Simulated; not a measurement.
**MgTe under changes of volume**

One of the cells (26.262 Å³/atom); the others are scaled copies at fixed shape and fractional positions:

```
CELL_PARAMETERS angstrom
0.00000 2.97240 2.97240
2.97240 0.00000 2.97240
2.97240 2.97240 0.00000
ATOMIC_POSITIONS crystal
Te 0.50000 0.50000 0.50000
Mg 0.00000 0.00000 0.00000
```

The cell comes from a database or a generator and needn't be the stable form of this composition.

| Quantity | Value |
| --- | --- |
| Program | unnamed code |
| Functional | HSE06 |
| Potentials or basis | built-in PAW |
| Cutoff | 420 eV (not typed: the program's choice for these potentials) |
| k mesh | 6 × 6 × 6 |
| Occupations | fermi-dirac, width 0.05 eV |
| Spin | no spin polarisation |

```csv
volume (Å³/atom),energy over the lowest point (meV/atom),pressure (GPa),gap on the mesh (eV)
24.686,12.80,3.1,1.12
25.211,4.69,1.8,1.11
25.736,?,?,?
26.262,0.00,-0.3,1.08
26.787,2.67,-1.3,1.06
27.312,8.24,-2.1,1.05
27.837,16.44,-2.9,1.03
```

Task: What does the run at 25.736 Å³/atom give?

Result: Energy over the lowest point 0.55 meV/atom; pressure 0.7 GPa; gap on the mesh 1.09 eV.

Worked out: A Birch-Murnaghan fit of order 3 (a polynomial in V^(-2/3)) to the other rows has its minimum at 26.08 Å³/atom with B0 = V·E''(V) = 51 GPa and B' = 4.2. It gives 0.56 meV/atom at 25.736 Å³/atom, against the run's 0.55, and -dE/dV = 0.7 GPa, against 0.7. A straight line through the other rows of the gap, of slope -0.752 eV per unit of ln V, gives 1.09 eV, against the run's 1.09.

Energies are extrapolated to zero smearing.

Caveats: spin-orbit coupling is left out, which moves the levels of the heavy elements; the PAW data sets come from PBE, with cores solved anew for the run's functional, which leaves a small shift of forces and pressure; the thresholds are loose for stress.

A mesh can miss the band edges.

Timing: 7 timed runs behind this (HSE06 single point; inputs of 2 atoms) needed 12 to 20 s of wall time each (median 17 s), on one NVIDIA H100 GPU, with 2 threads of AMD EPYC 7R13 (Zen 3). The hosts were shared, so the times are rough. The program was a development build.
